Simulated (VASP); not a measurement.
# LiTaO3 (R3c) in VASP: notebook, part 2 of 2

VASP 6.6.1. The steps go on from the part before.

### 3 Electric field gradients, PBEsol

INCAR reads:

```
SYSTEM = LiTaO3
PREC = Accurate
ENCUT = 600
EDIFF = 1E-7
ISMEAR = -1
SIGMA = 0.02
LREAL = .False.
LASPH = .True.
NELM = 100
ALGO = Normal
ISIF = 2
LWAVE = .False.
LCHARG = .False.
GGA = PS
LEFG = .True.
```

KPOINTS reads:

```
Automatic mesh
0
Gamma
  5 5 5
  0 0 0
```

POSCAR reads:

```
LiTaO3                                  
1.0
    2.5770000000      1.4878316437      4.5943333333
   -2.5770000000      1.4878316437      4.5943333333
    0.0000000000     -2.9756632874      4.5943333333
  Li              Ta              O             
     2     2     6
Direct
     0.2825301093091418    0.2825301093091418    0.2825301093091418
     0.7825301093091419    0.7825301093091419    0.7825301093091419
     0.9993090280057970    0.9993090280057970    0.9993090280057970
     0.4993090280057969    0.4993090280057969    0.4993090280057969
     0.1185574098885312    0.3646639726620631    0.7260394801344701
     0.7260394801344701    0.1185574098885312    0.3646639726620631
     0.3646639726620631    0.7260394801344701    0.1185574098885312
     0.2260394801344700    0.8646639726620629    0.6185574098885311
     0.8646639726620629    0.6185574098885311    0.2260394801344700
     0.6185574098885311    0.2260394801344700    0.8646639726620629
```

Potentials or basis: VASP PAW PBE potentials, release 64 (Li_sv, Ta_pv, O).

Run with:

```
$ cat potpaw_PBE.64/Li_sv/POTCAR potpaw_PBE.64/Ta_pv/POTCAR potpaw_PBE.64/O/POTCAR > POTCAR
$ mpirun -np 1 vasp_std > vasp.out
```

OUTCAR:

```text
SYSTEM = LiTaO3
   PREC = Accurate
   ENCUT = 600
   EDIFF = 1E-7
   ISMEAR = -1
   LREAL = .False.
   LASPH = .True.
   NELM = 100
   ISIF = 2
   GGA = PS

 ion  position               nearest neighbor table
   1  0.283  0.283  0.283-   8 2.04  10 2.04   9 2.04   4 2.99   3 3.05   3 3.05   3 3.05
   2  0.783  0.783  0.783-   7 2.04   6 2.04   5 2.04   3 2.99   4 3.05   4 3.05   4 3.05
   3  0.999  0.999  0.999-   5 1.92   6 1.92   7 1.92   9 2.06   8 2.06  10 2.06   2 2.99   1 3.05
                             1 3.05   1 3.05
   4  0.499  0.499  0.499-   9 1.92  10 1.92   8 1.92   5 2.06   7 2.06   6 2.06   1 2.99   2 3.05
                             2 3.05   2 3.05
   5  0.119  0.365  0.726-   3 1.92   2 2.04   4 2.06
   6  0.726  0.119  0.365-   3 1.92   2 2.04   4 2.06
   7  0.365  0.726  0.119-   3 1.92   2 2.04   4 2.06
   8  0.226  0.865  0.619-   4 1.92   1 2.04   3 2.06
   9  0.865  0.619  0.226-   4 1.92   1 2.04   3 2.06
  10  0.619  0.226  0.865-   4 1.92   1 2.04   3 2.06

  LATTYP: Found a trigonal (rhomboedric) cell.
 ALAT       =     5.4737985693
 COS(alpha) =     0.5567168643

  Lattice vectors:

 A1 = (   2.5770000000,   1.4878316437,   4.5943333333)
 A2 = (  -2.5770000000,   1.4878316437,   4.5943333333)
 A3 = (   0.0000000000,  -2.9756632874,   4.5943333333)

Analysis of symmetry for initial positions (statically):
=====================================================================
 Subroutine PRICEL returns:
 Original cell was already a primitive cell.

 Routine SETGRP: Setting up the symmetry group for a
 trigonal (rhombohedral) supercell.

 Subroutine GETGRP returns: Found  6 space group operations
 (whereof  3 operations were pure point group operations)
 out of a pool of 12 trial point group operations.

The static configuration has the point symmetry C_3 .
[... 981 lines left out ...]
      0.00000      0.00000      3.89411         0.000000     -0.000000     -0.000946
      0.00000      0.00000     10.78561         0.000000     -0.000000     -0.000946
      0.00000      0.00000     13.77348         0.000000     -0.000000      0.005635
      0.00000      0.00000      6.88198         0.000000     -0.000000      0.005635
     -0.63422     -1.44150      5.55575         0.002059     -0.000343     -0.001563
      1.56548      0.17150      5.55575        -0.000733      0.001955     -0.001563
     -0.93126      1.27000      5.55575        -0.001326     -0.001612     -0.001563
     -1.64574     -0.21784      7.85291         0.001326     -0.001612     -0.001563
      0.63422      1.53417      7.85291        -0.002059     -0.000343     -0.001563
      1.01152     -1.31633      7.85291         0.000733      0.001955     -0.001563
 -----------------------------------------------------------------------------------
    total drift:                                0.000000     -0.000000      0.000192

  FREE ENERGIE OF THE ION-ELECTRON SYSTEM (eV)
  ---------------------------------------------------
  free  energy   TOTEN  =       -87.8018176412 eV

  energy  without entropy=      -87.8018176412  energy(sigma->0) =      -87.80181764

 Electric field gradients (V/A^2)
---------------------------------------------------------------------
 ion       V_xx      V_yy      V_zz      V_xy      V_xz      V_yz
---------------------------------------------------------------------
   1      -0.255    -0.255     0.511    -0.000    -0.000    -0.000
   2      -0.255    -0.255     0.511     0.000     0.000    -0.000
   3     -13.678   -13.678    27.356    -0.000    -0.000     0.000
   4     -13.678   -13.678    27.356     0.000     0.000     0.000
   5      -7.053     2.898     4.155     8.137    -2.435    11.858
   6       7.457   -11.612     4.155     0.240    -9.052    -8.038
   7      -6.637     2.482     4.155    -8.377    11.487    -3.821
   8      -6.637     2.482     4.155     8.377   -11.487    -3.821
   9      -7.053     2.898     4.155    -8.137     2.435    11.858
  10       7.457   -11.612     4.155    -0.240     9.052    -8.038
---------------------------------------------------------------------

 Electric field gradients after diagonalization (V/A^2)
 (convention: |V_zz| > |V_xx| > |V_yy|)
----------------------------------------------------------------------
 ion       V_xx      V_yy      V_zz     asymmetry (V_yy - V_xx)/ V_zz
----------------------------------------------------------------------
   1      -0.255    -0.255     0.511       0.000
   2      -0.255    -0.255     0.511       0.000
   3     -13.678   -13.678    27.356       0.000
   4     -13.678   -13.678    27.356       0.000
   5     -15.529    -0.578    16.107       0.928
   6     -15.529    -0.578    16.107       0.928
   7     -15.529    -0.578    16.107       0.928
   8     -15.529    -0.578    16.107       0.928
   9     -15.529    -0.578    16.107       0.928
  10     -15.529    -0.578    16.107       0.928
----------------------------------------------------------------------

           NMR quadrupolar parameters

 Cq : quadrupolar parameter    Cq=e*Q*V_zz/h
 eta: asymmetry parameters     (V_yy - V_xx)/ V_zz
 Q  : nuclear electric quadrupole moment in mb (millibarn)
----------------------------------------------------------------------
 ion       Cq(MHz)       eta       Q (mb)
----------------------------------------------------------------------
   1       0.001       0.000       1.000
   2       0.001       0.000       1.000
   3       0.066       0.000       1.000
   4       0.066       0.000       1.000
   5       0.039       0.928       1.000
   6       0.039       0.928       1.000
   7       0.039       0.928       1.000
   8       0.039       0.928       1.000
   9       0.039       0.928       1.000
  10       0.039       0.928       1.000
----------------------------------------------------------------------
```

Wall time 2.6 min (1 thread of Intel Xeon Platinum 8259CL at 2.50GHz (Skylake/Cascade Lake), shared host); peak memory 0.36 GiB.

Results:

| Quantity | Value |
| --- | --- |
| Free energy | -87.8018 eV |
| Pressure | -0.7 GPa |
| Largest force | 0.006 eV/Å |
| Band gap on the k mesh | 3.69 eV, indirect (least direct gap 3.71 eV) |

Forces in eV/Å, atoms in the order of the input:
```
Li   0.000  0.000 -0.001
Li   0.000  0.000 -0.001
Ta   0.000  0.000  0.006
Ta   0.000  0.000  0.006
O    0.002  0.000 -0.002
O   -0.001  0.002 -0.002
O   -0.001 -0.002 -0.002
O    0.001 -0.002 -0.002
O   -0.002  0.000 -0.002
O    0.001  0.002 -0.002
```

Stress tensor (GPa, compression positive):
```
-0.80  0.00  0.00
 0.00 -0.80  0.00
 0.00  0.00 -0.63
```

Levels at points of the mesh, in eV from the valence-band top:
```csv
k point,band 28,band 29,band 30,band 31,band 32,band 33,band 34,band 35,band 36,band 37
"(0.00, 0.00, 0.00)",-0.46,-0.46,-0.31,-0.02,-0.02,3.69,3.69,4.01,5.80,5.80
```

Electric field gradients, principal values (V/Å²):
```
atom      Vxx      Vyy     Vzz
1 Li   -0.255   -0.255   0.511
2 Li   -0.255   -0.255   0.511
3 Ta  -13.678  -13.678  27.356
4 Ta  -13.678  -13.678  27.356
 5 O   -0.578  -15.529  16.107
 6 O   -0.578  -15.529  16.107
 7 O   -0.578  -15.529  16.107
 8 O   -0.578  -15.529  16.107
 9 O   -0.578  -15.529  16.107
10 O   -0.578  -15.529  16.107
```

Caveat: the cutoff is under 1.25 times the usual one of these potentials, so pressure, stress and relaxed cells hold a basis-set (Pulay) error; the PAW data sets were made with another functional, which shifts forces and pressure a little; spin-orbit coupling is left out, which moves the levels of the heavy elements; an odd mesh through Γ misses points on the zone boundary, where band edges often lie.

### 4 Electric field gradients, HSE06

POSCAR is that of step 3.

INCAR.step1 reads:

```
SYSTEM = LiTaO3
PREC = Accurate
ENCUT = 520
ISMEAR = -1
SIGMA = 0.02
LREAL = .False.
LASPH = .True.
NELM = 100
ALGO = Normal
ISIF = 2
LWAVE = .True.
LCHARG = .False.
GGA = PE
EDIFF = 1E-5
```

INCAR.step2 reads:

```
SYSTEM = LiTaO3
PREC = Accurate
ENCUT = 520
EDIFF = 1E-7
ISMEAR = -1
SIGMA = 0.02
LREAL = .False.
LASPH = .True.
NELM = 100
ALGO = Normal
ISIF = 2
LWAVE = .False.
LCHARG = .False.
GGA = PE
LHFCALC = .True.
HFSCREEN = 0.2
PRECFOCK = Fast
LEFG = .True.
ISTART = 1
```

KPOINTS reads:

```
Automatic mesh
0
Gamma
  4 4 4
  0 0 0
```

Potentials or basis: VASP PAW PBE potentials, release 64 (Li_sv, Ta_pv, O).

Run with:

```
$ cat potpaw_PBE.64/Li_sv/POTCAR potpaw_PBE.64/Ta_pv/POTCAR potpaw_PBE.64/O/POTCAR > POTCAR
$ cp INCAR.step1 INCAR
$ mpirun -np 1 vasp_std > vasp.out
$ cp INCAR.step2 INCAR
$ mpirun -np 1 vasp_std > vasp.out
```

OUTCAR:

```text
SYSTEM = LiTaO3
   PREC = Accurate
   ENCUT = 520
   EDIFF = 1E-7
   ISMEAR = -1
   LREAL = .False.
   LASPH = .True.
   NELM = 100
   ISIF = 2
   GGA = PE
   LHFCALC = .True.
   HFSCREEN = 0.2
   PRECFOCK = Fast
   ISTART = 1

 ion  position               nearest neighbor table
   1  0.283  0.283  0.283-   8 2.04  10 2.04   9 2.04   4 2.99   3 3.05   3 3.05   3 3.05
   2  0.783  0.783  0.783-   7 2.04   6 2.04   5 2.04   3 2.99   4 3.05   4 3.05   4 3.05
   3  0.999  0.999  0.999-   5 1.92   6 1.92   7 1.92   9 2.06   8 2.06  10 2.06   2 2.99   1 3.05
                             1 3.05   1 3.05
   4  0.499  0.499  0.499-   9 1.92  10 1.92   8 1.92   5 2.06   7 2.06   6 2.06   1 2.99   2 3.05
                             2 3.05   2 3.05
   5  0.119  0.365  0.726-   3 1.92   2 2.04   4 2.06
   6  0.726  0.119  0.365-   3 1.92   2 2.04   4 2.06
   7  0.365  0.726  0.119-   3 1.92   2 2.04   4 2.06
   8  0.226  0.865  0.619-   4 1.92   1 2.04   3 2.06
   9  0.865  0.619  0.226-   4 1.92   1 2.04   3 2.06
  10  0.619  0.226  0.865-   4 1.92   1 2.04   3 2.06

  LATTYP: Found a trigonal (rhomboedric) cell.
 ALAT       =     5.4737985693
 COS(alpha) =     0.5567168643

  Lattice vectors:

 A1 = (   2.5770000000,   1.4878316437,   4.5943333333)
 A2 = (  -2.5770000000,   1.4878316437,   4.5943333333)
 A3 = (   0.0000000000,  -2.9756632874,   4.5943333333)

Analysis of symmetry for initial positions (statically):
=====================================================================
 Subroutine PRICEL returns:
 Original cell was already a primitive cell.

 Routine SETGRP: Setting up the symmetry group for a
 trigonal (rhombohedral) supercell.

 Subroutine GETGRP returns: Found  6 space group operations
 (whereof  3 operations were pure point group operations)
 out of a pool of 12 trial point group operations.
[... 739 lines left out ...]
      0.00000      0.00000      3.89411         0.000000      0.000000     -0.009493
      0.00000      0.00000     10.78561         0.000000      0.000000     -0.009493
      0.00000      0.00000     13.77348         0.000000      0.000000      0.147569
      0.00000      0.00000      6.88198         0.000000      0.000000      0.147569
     -0.63422     -1.44150      5.55575         0.095755     -0.102344     -0.046025
      1.56548      0.17150      5.55575         0.040755      0.134098     -0.046025
     -0.93126      1.27000      5.55575        -0.136510     -0.031754     -0.046025
     -1.64574     -0.21784      7.85291         0.136510     -0.031754     -0.046025
      0.63422      1.53417      7.85291        -0.095755     -0.102344     -0.046025
      1.01152     -1.31633      7.85291        -0.040755      0.134098     -0.046025
 -----------------------------------------------------------------------------------
    total drift:                                0.000000     -0.000001      0.001360

  FREE ENERGIE OF THE ION-ELECTRON SYSTEM (eV)
  ---------------------------------------------------
  free  energy   TOTEN  =      -101.3510842096 eV

  energy  without entropy=     -101.3510842096  energy(sigma->0) =     -101.35108421

 Electric field gradients (V/A^2)
---------------------------------------------------------------------
 ion       V_xx      V_yy      V_zz      V_xy      V_xz      V_yz
---------------------------------------------------------------------
   1      -0.285    -0.285     0.570     0.000     0.000     0.000
   2      -0.285    -0.285     0.570    -0.000     0.000    -0.000
   3     -13.131   -13.131    26.262     0.000     0.000     0.000
   4     -13.131   -13.131    26.262    -0.000     0.000    -0.000
   5      -8.988     5.379     3.609     7.529    -2.684    16.744
   6       8.308   -11.917     3.609     2.457   -13.159   -10.696
   7      -4.733     1.124     3.609    -9.986    15.843    -6.048
   8      -4.733     1.124     3.609     9.986   -15.843    -6.048
   9      -8.988     5.379     3.609    -7.529     2.684    16.744
  10       8.308   -11.917     3.609    -2.457    13.159   -10.696
---------------------------------------------------------------------

 Electric field gradients after diagonalization (V/A^2)
 (convention: |V_zz| > |V_xx| > |V_yy|)
----------------------------------------------------------------------
 ion       V_xx      V_yy      V_zz     asymmetry (V_yy - V_xx)/ V_zz
----------------------------------------------------------------------
   1      -0.285    -0.285     0.570       0.000
   2      -0.285    -0.285     0.570       0.000
   3     -13.131   -13.131    26.262       0.000
   4     -13.131   -13.131    26.262       0.000
   5     -18.077    -3.633    21.709       0.665
   6     -18.077    -3.633    21.709       0.665
   7     -18.077    -3.633    21.709       0.665
   8     -18.077    -3.633    21.709       0.665
   9     -18.077    -3.633    21.709       0.665
  10     -18.077    -3.633    21.709       0.665
----------------------------------------------------------------------

           NMR quadrupolar parameters

 Cq : quadrupolar parameter    Cq=e*Q*V_zz/h
 eta: asymmetry parameters     (V_yy - V_xx)/ V_zz
 Q  : nuclear electric quadrupole moment in mb (millibarn)
----------------------------------------------------------------------
 ion       Cq(MHz)       eta       Q (mb)
----------------------------------------------------------------------
   1       0.001       0.000       1.000
   2       0.001       0.000       1.000
   3       0.064       0.000       1.000
   4       0.064       0.000       1.000
   5       0.052       0.665       1.000
   6       0.052       0.665       1.000
   7       0.052       0.665       1.000
   8       0.052       0.665       1.000
   9       0.052       0.665       1.000
  10       0.052       0.665       1.000
----------------------------------------------------------------------
```

Wall time 3 h (1 thread of Intel Xeon Platinum 8259CL at 2.50GHz (Skylake/Cascade Lake), shared host); peak memory 0.42 GiB.

What came out:

```yaml
Free_energy: -101.3511 eV
Largest_force: 0.148 eV/Å
Band_gap_on_the_k_mesh: 5.26 eV, direct
```

Forces on the atoms (eV/Å):
```
Li   0.000  0.000 -0.009
Li   0.000  0.000 -0.009
Ta   0.000  0.000  0.148
Ta   0.000  0.000  0.148
O    0.096 -0.102 -0.046
O    0.041  0.134 -0.046
O   -0.137 -0.032 -0.046
O    0.137 -0.032 -0.046
O   -0.096 -0.102 -0.046
O   -0.041  0.134 -0.046
```

Electric field gradients, principal values (V/Å²):
```
atom      Vxx      Vyy     Vzz
1 Li   -0.285   -0.285   0.570
2 Li   -0.285   -0.285   0.570
3 Ta  -13.131  -13.131  26.262
4 Ta  -13.131  -13.131  26.262
 5 O   -3.633  -18.077  21.709
 6 O   -3.633  -18.077  21.709
 7 O   -3.633  -18.077  21.709
 8 O   -3.633  -18.077  21.709
 9 O   -3.633  -18.077  21.709
10 O   -3.633  -18.077  21.709
```

Caveat: the cutoff is under 1.25 times the usual one of these potentials, so pressure, stress and relaxed cells hold a basis-set (Pulay) error; the PAW data sets were made with another functional, which shifts forces and pressure a little; spin-orbit coupling is left out, which moves the levels of the heavy elements.

### 5 Overview

| level | potentials or basis | k mesh | cutoff (eV) | grid for exact exchange (PRECFOCK) | screening parameter | gap on the mesh (eV) | largest force (eV/Å) |
| --- | --- | --- | --- | --- | --- | --- | --- |
| LDA | VASP PAW LDA potentials, release 64 (Li_sv, Ta_pv, O) | 5 × 5 × 5 | 520 | - | - | 3.63 | 0.09 |
| PBEsol | VASP PAW PBE potentials, release 64 (Li_sv, Ta_pv, O) | 5 × 5 × 5 | 600 | - | - | 3.69 | 0.01 |
| HSE06 | VASP PAW PBE potentials, release 64 (Li_sv, Ta_pv, O) | 4 × 4 × 4 | 520 | Fast | 0.2 1/A | 5.26 | 0.15 |

Alike in all rows: task electric field gradients; no spin polarisation; cell as given; smearing fermi-dirac 0.02 eV.

Caveats: the cutoff is under 1.25 times the usual one of these potentials, so pressure, stress and relaxed cells hold a basis-set (Pulay) error; spin-orbit coupling is left out, which moves the levels of the heavy elements; an odd mesh through Γ misses points on the zone boundary, where band edges often lie (some runs); the PAW data sets were made with another functional, which shifts forces and pressure a little (some runs).

Absolute energies hang on the potentials; compare differences alone.
